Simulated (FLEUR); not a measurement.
# TiNb (Cmmm) in FLEUR: further runs

The runs below take TiNb through band structure, equation of state, with SCAN.

Everything below comes from runs of FLEUR MaX-R8.1 (later development tree). Logs are shortened: lines on timing, memory, paths and dates and some standing lists are left out, and cuts for length are marked.

### 1 Starting point

Symmetry: Cmmm, No. 65, orthorhombic system. Conventional cell: a = 3.282 Å, b = 4.636 Å, c = 4.646 Å, α = 90.00°, β = 90.00°, γ = 90.00°. Around Nb (site symmetry mmm) lie 4 Nb at 2.84 Å and 4 Ti at 2.84 Å. Ti (site symmetry mmm) is surrounded by 4 Ti at 2.84 Å and 4 Nb at 2.84 Å.

The cell comes from a database or a generator and needn't be the stable form of this composition.

### 2 Band structure, SCAN

inp.xml reads:

```xml
<?xml version="1.0" encoding="UTF-8" standalone="no"?>
<fleurInput fleurInputVersion="0.39">
   <comment>
      TiNb                                                                                                
   </comment>
   <calculationSetup>
      <cutoffs Kmax="4.1" Gmax="12.7" GmaxXC="12.7" numbands="0"/>
      <scfLoop itmax="80" minDistance="0.0001" maxIterBroyd="30" imix="Anderson" alpha="0.05" precondParam="0.0" spinf="2.0" sdNocoIR="T"/>
      <coreElectrons ctail="F" frcor="F" kcrel="0" coretail_lmax="0"/>
      <xcFunctional name="LibXC" relativisticCorrections="F">
         <LibXCName exchange="mgga_x_scan" correlation="mgga_c_scan"/>
         <AuxGGA exchange="117" correlation="130"/>
      </xcFunctional>
      <magnetism jspins="1"/>
      <soc l_soc="F" theta="0.0" phi="0.0" spav="F"/>
      <expertModes spex="0" secvar="F"/>
      <geometryOptimization l_f="F" forcealpha="1.0" forcemix="BFGS" epsdisp="0.00001" epsforce="0.00001"/>
      <ldaU l_linMix="F" mixParam="0.05" spinf="1.0"/>
   </calculationSetup>
   <cell>
      <bzIntegration valenceElectrons="25.0" mode="hist" fermiSmearingEnergy="0.00183747">
         <kPointListSelection listName="default-1"/>
         <!-- k-points included here -->
         <xi:include xmlns:xi="http://www.w3.org/2001/XInclude" href="kpts.xml"> </xi:include>
      </bzIntegration>
      <!-- symmetry operations included here -->
[... 35 lines left out ...]
         </electronConfig>
         <energyParameters s="4" p="4" d="3" f="4"/>
         <lo type="SCLO" l="0" n="3" eDeriv="0"/>
         <lo type="SCLO" l="1" n="3" eDeriv="0"/>
         <lo type="SCLO" l="1" n="3" eDeriv="1"/>
         <lo type="SCLO" l="2" n="3" eDeriv="2"/>
         <lo type="SCLO" l="3" n="4" eDeriv="2"/>
      </species>
   </atomSpecies>
   <atomGroups>
      <atomGroup species="Niobium (Nb)">
         <relPos label="                   1">.0000000000 .0000000000 .0000000000</relPos>
         <force calculate="T" relaxXYZ="TTT"/>
      </atomGroup>
      <atomGroup species="Titanium (Ti)">
         <relPos label="                   2">1.000/2.000 1.000/2.000 1.000/2.000</relPos>
         <force calculate="T" relaxXYZ="TTT"/>
      </atomGroup>
   </atomGroups>
   <output dos="F" band="F" slice="F">
      <checks vchk="F" cdinf="F"/>
      <bandDOS minEnergy="-.5*Htr" maxEnergy="0.5*Htr" sigma="0.015" storeEVData="T"/>
      <vacuumDOS vacdos="F" integ="F" star="F" nstars="0" locx1="0.0" locy1="0.0" locx2="0.0" locy2="0.0" nstm="0" tworkf="0.0"/>
      <unfoldingBand unfoldBand="F" supercellX="1" supercellY="1" supercellZ="1"/>
      <plotting iplot="0" polar="F">
         <plot TwoD="T" vec1="  1.0  0.0  0.0" vec2="  0.0  1.0  0.0" vec3="  0.0  0.0  1.0" zero="  0.0  0.0  0.0" file="plot"/>
      </plotting>
      <chargeDensitySlicing numkpt="0" minEigenval="0.0" maxEigenval="0.0" nnne="0" pallst="F"/>
      <specialOutput eonly="F"/>
      <moessbauerParams electricFieldGradient="T" isomerShift="T" coreHyperfine="T" valenceHyperfine="T"/>
      <magneticCircularDichroism mcd="F" energyLo="-10.0" energyUp="0.0"/>
   </output>
  <!-- We include the file relax.xml here to enable relaxations (see documentation) -->
  <xi:include xmlns:xi="http://www.w3.org/2001/XInclude" href="relax.xml"> <xi:fallback/> </xi:include>
</fleurInput>
```

crystal.txt reads:

```
TiNb
&input cartesian=F /
1.6410044300  -2.3180454500  0.0000000000
1.6410044300  2.3180454500  0.0000000000
0.0000000000  0.0000000000  4.6459459700
1.8897261246
1.0 1.0 1.0

2
41 0.0000000000  0.0000000000  0.0000000000
22 0.5000000000  0.5000000000  0.5000000000

&kpt div1=10 div2=10 div3=6 gamma=T /
```

inp.xml (bands) reads:

```
<?xml version="1.0" encoding="UTF-8" standalone="no"?>
<fleurInput fleurInputVersion="0.39">
   <comment>
      TiNb                                                                                                
   </comment>
   <calculationSetup>
      <cutoffs Kmax="4.1" Gmax="12.7" GmaxXC="12.7" numbands="0"/>
      <scfLoop itmax="80" minDistance="0.0001" maxIterBroyd="30" imix="Anderson" alpha="0.05" precondParam="0.0" spinf="2.0" sdNocoIR="T"/>
      <coreElectrons ctail="F" frcor="F" kcrel="0" coretail_lmax="0"/>
      <xcFunctional name="LibXC" relativisticCorrections="F">
         <LibXCName exchange="mgga_x_scan" correlation="mgga_c_scan"/>
         <AuxGGA exchange="117" correlation="130"/>
      </xcFunctional>
      <magnetism jspins="1"/>
      <soc l_soc="F" theta="0.0" phi="0.0" spav="F"/>
      <expertModes spex="0" secvar="F"/>
      <geometryOptimization l_f="F" forcealpha="1.0" forcemix="BFGS" epsdisp="0.00001" epsforce="0.00001"/>
      <ldaU l_linMix="F" mixParam="0.05" spinf="1.0"/>
   </calculationSetup>
   <cell>
      <bzIntegration valenceElectrons="25.0" mode="hist" fermiSmearingEnergy="0.00183747">
         <kPointListSelection listName="path-1"/>
         <!-- k-points included here -->
         <xi:include xmlns:xi="http://www.w3.org/2001/XInclude" href="kpts.xml"> </xi:include>
      </bzIntegration>
      <!-- symmetry operations included here -->
[... 36 lines left out ...]
         <energyParameters s="4" p="4" d="3" f="4"/>
         <lo type="SCLO" l="0" n="3" eDeriv="0"/>
         <lo type="SCLO" l="1" n="3" eDeriv="0"/>
         <lo type="SCLO" l="1" n="3" eDeriv="1"/>
         <lo type="SCLO" l="2" n="3" eDeriv="2"/>
         <lo type="SCLO" l="3" n="4" eDeriv="2"/>
      </species>
   </atomSpecies>
   <atomGroups>
      <atomGroup species="Niobium (Nb)">
         <relPos label="                   1">.0000000000 .0000000000 .0000000000</relPos>
         <force calculate="T" relaxXYZ="TTT"/>
      </atomGroup>
      <atomGroup species="Titanium (Ti)">
         <relPos label="                   2">1.000/2.000 1.000/2.000 1.000/2.000</relPos>
         <force calculate="T" relaxXYZ="TTT"/>
      </atomGroup>
   </atomGroups>
   <output dos="F" band="T" slice="F">
      <checks vchk="F" cdinf="F"/>
      <bandDOS minEnergy="-.5*Htr" maxEnergy="0.5*Htr" sigma="0.015" storeEVData="T"/>
      <vacuumDOS vacdos="F" integ="F" star="F" nstars="0" locx1="0.0" locy1="0.0" locx2="0.0" locy2="0.0" nstm="0" tworkf="0.0"/>
      <unfoldingBand unfoldBand="F" supercellX="1" supercellY="1" supercellZ="1"/>
      <plotting iplot="0" polar="F">
         <plot TwoD="T" vec1="  1.0  0.0  0.0" vec2="  0.0  1.0  0.0" vec3="  0.0  0.0  1.0" zero="  0.0  0.0  0.0" file="plot"/>
      </plotting>
      <chargeDensitySlicing numkpt="0" minEigenval="0.0" maxEigenval="0.0" nnne="0" pallst="F"/>
      <specialOutput eonly="F"/>
      <moessbauerParams electricFieldGradient="T" isomerShift="T" coreHyperfine="T" valenceHyperfine="T"/>
      <magneticCircularDichroism mcd="F" energyLo="-10.0" energyUp="0.0"/>
   </output>
  <!-- We include the file relax.xml here to enable relaxations (see documentation) -->
  <xi:include xmlns:xi="http://www.w3.org/2001/XInclude" href="relax.xml"> <xi:fallback/> </xi:include>
</fleurInput>
```

Potentials or basis: all-electron, FLAPW.

Command:

```console
> inpgen -f crystal.txt -profile fastHighL
> # inp.xml edited to the form shown
> fleur_MPI
> fleur_MPI   # second run, on inp.xml (bands)
```

Log:

```text
Welcome to FLEUR        (www.flapw.de)
      MaX-Release 8.1          (www.max-centre.eu)
 func_ids         267         263         267         263
 MetaGGA potential functional detected - V_tau will be computed
 Auxiliary Potential for radial basis: exchange=         117  correlation=         130
The functional 'SCAN exchange of Sun, Ruzsinszky, and Perdew' is an exchange functional, it belongs to the 'MGGA' family and is defined in the reference(s):
[1] J. Sun, A. Ruzsinszky, and J. P. Perdew.,  Phys. Rev. Lett. 115, 036402 (2015)
The functional 'SCAN correlation of Sun, Ruzsinszky, and Perdew' is a correlation functional, it belongs to the 'MGGA' family and is defined in the reference(s):
[1] J. Sun, A. Ruzsinszky, and J. P. Perdew.,  Phys. Rev. Lett. 115, 036402 (2015)
 Using same functional for VXC and EXC

 ========== k-point set info ==========
 Selected k-point list: default-1
 k-point list type: mesh
 10 x 10 x 6
 Number of k points: 124

 ------------Calculation Setup---------------------------
 Number of MPI-tasks      :            1
 Number of PE/node        :            1
 Number of OMP-threads    :            1
 Most efficient MPI parallelization for:
           1           2           4          31          62         124
 Additional eigenvalue parallelization possible
 Number of basis functions:          360
 Approximate size of matrices (H+S) per k-point:         0.002 GB
 --------------------------------------------------------
The functional 'Hammer, Hansen, and Norskov' is an exchange functional, it belongs to the 'GGA' family and is defined in the reference(s):
[1] B. Hammer, L. B. Hansen, and J. K. Nørskov.,  Phys. Rev. B 59, 7413 (1999)
The functional 'Perdew, Burke & Ernzerhof' is a correlation functional, it belongs to the 'GGA' family and is defined in the reference(s):
[1] J. P. Perdew, K. Burke, and M. Ernzerhof.,  Phys. Rev. Lett. 77, 3865 (1996)
[2] J. P. Perdew, K. Burke, and M. Ernzerhof.,  Phys. Rev. Lett. 78, 1396 (1997)
 Using same functional for VXC and EXC
 Using auxiliary GGA potential for the first iteration of MetaGGA calculation.
 Reset of history
 Reset of history
 Iteration:     1   Distance:      26.61068700 me/bohr^3
The functional 'Hammer, Hansen, and Norskov' is an exchange functional, it belongs to the 'GGA' family and is defined in the reference(s):
[1] B. Hammer, L. B. Hansen, and J. K. Nørskov.,  Phys. Rev. B 59, 7413 (1999)
The functional 'Perdew, Burke & Ernzerhof' is a correlation functional, it belongs to the 'GGA' family and is defined in the reference(s):
[1] J. P. Perdew, K. Burke, and M. Ernzerhof.,  Phys. Rev. Lett. 77, 3865 (1996)
[2] J. P. Perdew, K. Burke, and M. Ernzerhof.,  Phys. Rev. Lett. 78, 1396 (1997)
 Using same functional for VXC and EXC
 Iteration:     2   Distance:      23.35345687 me/bohr^3
The functional 'Hammer, Hansen, and Norskov' is an exchange functional, it belongs to the 'GGA' family and is defined in the reference(s):
[1] B. Hammer, L. B. Hansen, and J. K. Nørskov.,  Phys. Rev. B 59, 7413 (1999)
The functional 'Perdew, Burke & Ernzerhof' is a correlation functional, it belongs to the 'GGA' family and is defined in the reference(s):
[1] J. P. Perdew, K. Burke, and M. Ernzerhof.,  Phys. Rev. Lett. 77, 3865 (1996)
[2] J. P. Perdew, K. Burke, and M. Ernzerhof.,  Phys. Rev. Lett. 78, 1396 (1997)
 Using same functional for VXC and EXC
 Iteration:     3   Distance:      22.09380075 me/bohr^3
The functional 'Hammer, Hansen, and Norskov' is an exchange functional, it belongs to the 'GGA' family and is defined in the reference(s):
[1] B. Hammer, L. B. Hansen, and J. K. Nørskov.,  Phys. Rev. B 59, 7413 (1999)
The functional 'Perdew, Burke & Ernzerhof' is a correlation functional, it belongs to the 'GGA' family and is defined in the reference(s):
[1] J. P. Perdew, K. Burke, and M. Ernzerhof.,  Phys. Rev. Lett. 77, 3865 (1996)
[2] J. P. Perdew, K. Burke, and M. Ernzerhof.,  Phys. Rev. Lett. 78, 1396 (1997)
 Using same functional for VXC and EXC
 Iteration:     4   Distance:      10.48362839 me/bohr^3
The functional 'Hammer, Hansen, and Norskov' is an exchange functional, it belongs to the 'GGA' family and is defined in the reference(s):
[1] B. Hammer, L. B. Hansen, and J. K. Nørskov.,  Phys. Rev. B 59, 7413 (1999)
The functional 'Perdew, Burke & Ernzerhof' is a correlation functional, it belongs to the 'GGA' family and is defined in the reference(s):
[1] J. P. Perdew, K. Burke, and M. Ernzerhof.,  Phys. Rev. Lett. 77, 3865 (1996)
[2] J. P. Perdew, K. Burke, and M. Ernzerhof.,  Phys. Rev. Lett. 78, 1396 (1997)
 Using same functional for VXC and EXC
 Iteration:     5   Distance:       6.69464850 me/bohr^3
The functional 'Hammer, Hansen, and Norskov' is an exchange functional, it belongs to the 'GGA' family and is defined in the reference(s):
[1] B. Hammer, L. B. Hansen, and J. K. Nørskov.,  Phys. Rev. B 59, 7413 (1999)
The functional 'Perdew, Burke & Ernzerhof' is a correlation functional, it belongs to the 'GGA' family and is defined in the reference(s):
[1] J. P. Perdew, K. Burke, and M. Ernzerhof.,  Phys. Rev. Lett. 77, 3865 (1996)
[2] J. P. Perdew, K. Burke, and M. Ernzerhof.,  Phys. Rev. Lett. 78, 1396 (1997)
 Using same functional for VXC and EXC
 Iteration:     6   Distance:       4.53506196 me/bohr^3
The functional 'Hammer, Hansen, and Norskov' is an exchange functional, it belongs to the 'GGA' family and is defined in the reference(s):
[1] B. Hammer, L. B. Hansen, and J. K. Nørskov.,  Phys. Rev. B 59, 7413 (1999)
The functional 'Perdew, Burke & Ernzerhof' is a correlation functional, it belongs to the 'GGA' family and is defined in the reference(s):
[1] J. P. Perdew, K. Burke, and M. Ernzerhof.,  Phys. Rev. Lett. 77, 3865 (1996)
[2] J. P. Perdew, K. Burke, and M. Ernzerhof.,  Phys. Rev. Lett. 78, 1396 (1997)
 Using same functional for VXC and EXC
[... 47 lines left out ...]
[2] J. P. Perdew, K. Burke, and M. Ernzerhof.,  Phys. Rev. Lett. 78, 1396 (1997)
 Using same functional for VXC and EXC
 Iteration:    14   Distance:       0.00793755 me/bohr^3
The functional 'Hammer, Hansen, and Norskov' is an exchange functional, it belongs to the 'GGA' family and is defined in the reference(s):
[1] B. Hammer, L. B. Hansen, and J. K. Nørskov.,  Phys. Rev. B 59, 7413 (1999)
The functional 'Perdew, Burke & Ernzerhof' is a correlation functional, it belongs to the 'GGA' family and is defined in the reference(s):
[1] J. P. Perdew, K. Burke, and M. Ernzerhof.,  Phys. Rev. Lett. 77, 3865 (1996)
[2] J. P. Perdew, K. Burke, and M. Ernzerhof.,  Phys. Rev. Lett. 78, 1396 (1997)
 Using same functional for VXC and EXC
 Iteration:    15   Distance:       0.00248178 me/bohr^3
The functional 'Hammer, Hansen, and Norskov' is an exchange functional, it belongs to the 'GGA' family and is defined in the reference(s):
[1] B. Hammer, L. B. Hansen, and J. K. Nørskov.,  Phys. Rev. B 59, 7413 (1999)
The functional 'Perdew, Burke & Ernzerhof' is a correlation functional, it belongs to the 'GGA' family and is defined in the reference(s):
[1] J. P. Perdew, K. Burke, and M. Ernzerhof.,  Phys. Rev. Lett. 77, 3865 (1996)
[2] J. P. Perdew, K. Burke, and M. Ernzerhof.,  Phys. Rev. Lett. 78, 1396 (1997)
 Using same functional for VXC and EXC
 Iteration:    16   Distance:       0.00064463 me/bohr^3
The functional 'Hammer, Hansen, and Norskov' is an exchange functional, it belongs to the 'GGA' family and is defined in the reference(s):
[1] B. Hammer, L. B. Hansen, and J. K. Nørskov.,  Phys. Rev. B 59, 7413 (1999)
The functional 'Perdew, Burke & Ernzerhof' is a correlation functional, it belongs to the 'GGA' family and is defined in the reference(s):
[1] J. P. Perdew, K. Burke, and M. Ernzerhof.,  Phys. Rev. Lett. 77, 3865 (1996)
[2] J. P. Perdew, K. Burke, and M. Ernzerhof.,  Phys. Rev. Lett. 78, 1396 (1997)
 Using same functional for VXC and EXC
 Iteration:    17   Distance:       0.00041846 me/bohr^3
The functional 'Hammer, Hansen, and Norskov' is an exchange functional, it belongs to the 'GGA' family and is defined in the reference(s):
[1] B. Hammer, L. B. Hansen, and J. K. Nørskov.,  Phys. Rev. B 59, 7413 (1999)
The functional 'Perdew, Burke & Ernzerhof' is a correlation functional, it belongs to the 'GGA' family and is defined in the reference(s):
[1] J. P. Perdew, K. Burke, and M. Ernzerhof.,  Phys. Rev. Lett. 77, 3865 (1996)
[2] J. P. Perdew, K. Burke, and M. Ernzerhof.,  Phys. Rev. Lett. 78, 1396 (1997)
 Using same functional for VXC and EXC
 Iteration:    18   Distance:       0.00008661 me/bohr^3

 ********************************************************************
 Run finished successfully
 Stop message:
   all done
 ********************************************************************
```

Run time: 2.7 min. Hardware: 1 thread of Intel Xeon Platinum 8259CL at 2.50GHz (Skylake/Cascade Lake), shared host; peak memory 0.12 GiB.

Results:

| Property | Result |
| --- | --- |
| Free energy | -127214.7099 eV |
| Band gap along the path | none (metal or under the smearing width) |
| Valence electrons inside the program's atomic spheres | Nb 11.00; Ti 10.56 (radii Nb 2.49, Ti 2.49 bohr) |

Levels at the corners of the path, in eV from the Fermi level:
```tsv
point	band 8	band 9	band 10	band 11	band 12	band 13	band 14	band 15	band 16	band 17
Γ	-30.61	-6.27	-3.34	-1.23	0.80	0.80	0.83	1.65	2.86	2.94
X	-31.17	-2.52	-2.35	-2.09	-1.23	0.36	2.89	2.98	3.34	3.67
S	-30.77	-2.72	-1.70	-1.60	-0.88	-0.42	0.25	2.61	3.23	3.32
R	-30.76	-3.47	-3.20	-1.31	-0.65	1.25	2.06	2.92	3.03	3.73
A	-31.17	-1.78	-1.73	-1.22	-0.77	-0.71	-0.52	3.27	3.27	3.77
Z	-30.61	-4.47	-4.04	-0.81	-0.29	0.24	0.55	2.46	2.52	2.90
Γ	-30.61	-6.27	-3.34	-1.23	0.80	0.80	0.83	1.65	2.86	2.94
Y	-31.12	-3.65	-3.03	-2.67	-1.02	1.60	3.10	3.62	4.19	4.82
X1	-31.17	-2.52	-2.35	-2.09	-1.23	0.36	2.89	2.98	3.34	3.67
A1	-31.17	-1.78	-1.73	-1.22	-0.77	-0.71	-0.52	3.27	3.27	3.77
T	-31.17	-2.98	-2.11	-1.53	-0.81	0.86	1.27	1.83	2.00	4.21
Y	-31.12	-3.65	-3.03	-2.67	-1.02	1.60	3.10	3.62	4.19	4.82
Z	-30.61	-4.47	-4.04	-0.81	-0.29	0.24	0.55	2.46	2.52	2.90
T	-31.17	-2.98	-2.11	-1.53	-0.81	0.86	1.27	1.83	2.00	4.21
```

Core levels (eV from the Fermi level):
```
atom                                                                                                                             levels
1 Nb  1s1/2 -18797.1, 2s1/2 -2625.3, 2p1/2 -2408.5, 2p3/2 -2312.7, 3s1/2 -434.7, 3p1/2 -353.1, 3p3/2 -337.6, 3d3/2 -193.7, 3d5/2 -190.8
2 Ti                                                                            1s1/2 -4863.0, 2s1/2 -531.3, 2p1/2 -442.2, 2p3/2 -436.5
```

Caveat: the meta-GGA is that of a development version, with a GGA for the radial functions and cores and without core tails.

### 3 Equation of state, SCAN, 16.61 Å³/atom (volume scaled by 0.94)

Changes to inp.xml since step 2:

```diff
@@ -27,3 +27,3 @@
       <xi:include xmlns:xi="http://www.w3.org/2001/XInclude" href="sym.xml"> </xi:include>
-      <bulkLattice scale="1.0">
+      <bulkLattice scale="0.9795861087">
          <bravaisMatrix>
@@ -37,3 +37,3 @@
       <species name="Niobium (Nb)" element="Nb" atomicNumber="41">
-         <mtSphere radius="2.49" gridPoints="823" logIncrement="0.015"/>
+         <mtSphere radius="2.41" gridPoints="823" logIncrement="0.015"/>
          <atomicCutoffs lmax="10" lnonsphr="10"/>
@@ -54,3 +54,3 @@
       <species name="Titanium (Ti)" element="Ti" atomicNumber="22">
-         <mtSphere radius="2.49" gridPoints="823" logIncrement="0.015"/>
+         <mtSphere radius="2.41" gridPoints="823" logIncrement="0.015"/>
          <atomicCutoffs lmax="10" lnonsphr="10"/>
```

Potentials or basis: all-electron, FLAPW.

Command:

```console
> inpgen -f crystal.txt -profile fastHighL
> # inp.xml edited to the form shown
> fleur_MPI
```

Run time: 2.7 min. Hardware: 1 thread of Intel Xeon Platinum 8259CL at 2.50GHz (Skylake/Cascade Lake), shared host; peak memory 0.12 GiB.

Results (log left out):

```
Free energy                                           : -127214.6857 eV
Band gap on the k mesh                                : none (metal or under the smearing width)
Valence electrons inside the program's atomic spheres : Nb 10.85; Ti 10.47 (radii Nb 2.41, Ti 2.41 bohr)
```

Caveat: the meta-GGA is that of a development version, with a GGA for the radial functions and cores and without core tails.

### 4 Equation of state, SCAN, 16.97 Å³/atom (volume scaled by 0.96)

Changes to inp.xml since step 3:

```diff
@@ -27,3 +27,3 @@
       <xi:include xmlns:xi="http://www.w3.org/2001/XInclude" href="sym.xml"> </xi:include>
-      <bulkLattice scale="0.9795861087">
+      <bulkLattice scale="0.9864848297">
          <bravaisMatrix>
```

Command:

```console
> inpgen -f crystal.txt -profile fastHighL
> # inp.xml edited to the form shown
> fleur_MPI
```

Wall time 2.8 min (1 thread of Intel Xeon Platinum 8259CL at 2.50GHz (Skylake/Cascade Lake), shared host); peak memory 0.12 GiB.

Results (log left out):

```yaml
Free_energy: -127214.7066 eV
Band_gap_on_the_k_mesh: none (metal or under the smearing width)
Valence_electrons_inside_the_program's_atomic_spheres: Nb 10.82; Ti 10.43 (radii Nb 2.41, Ti 2.41 bohr)
```

Caveat: the meta-GGA is that of a development version, with a GGA for the radial functions and cores and without core tails.

### 5 Equation of state, SCAN, 17.67 Å³/atom

Changes to inp.xml since step 4:

```diff
@@ -27,3 +27,3 @@
       <xi:include xmlns:xi="http://www.w3.org/2001/XInclude" href="sym.xml"> </xi:include>
-      <bulkLattice scale="0.9864848297">
+      <bulkLattice scale="1.0000000000">
          <bravaisMatrix>
```

Command:

```console
> inpgen -f crystal.txt -profile fastHighL
> # inp.xml edited to the form shown
> fleur_MPI
```

Run time: 3.1 min. Hardware: 1 thread of Intel Xeon Platinum 8259CL at 2.50GHz (Skylake/Cascade Lake), shared host; peak memory 0.13 GiB.

The run converged. Its results:

```yaml
Free_energy: -127214.7076 eV
Band_gap_on_the_k_mesh: none (metal or under the smearing width)
Valence_electrons_inside_the_program's_atomic_spheres: Nb 10.75; Ti 10.37 (radii Nb 2.41, Ti 2.41 bohr)
```

Caveat: the meta-GGA is that of a development version, with a GGA for the radial functions and cores and without core tails.

(Part 1 of 2 ends here.)
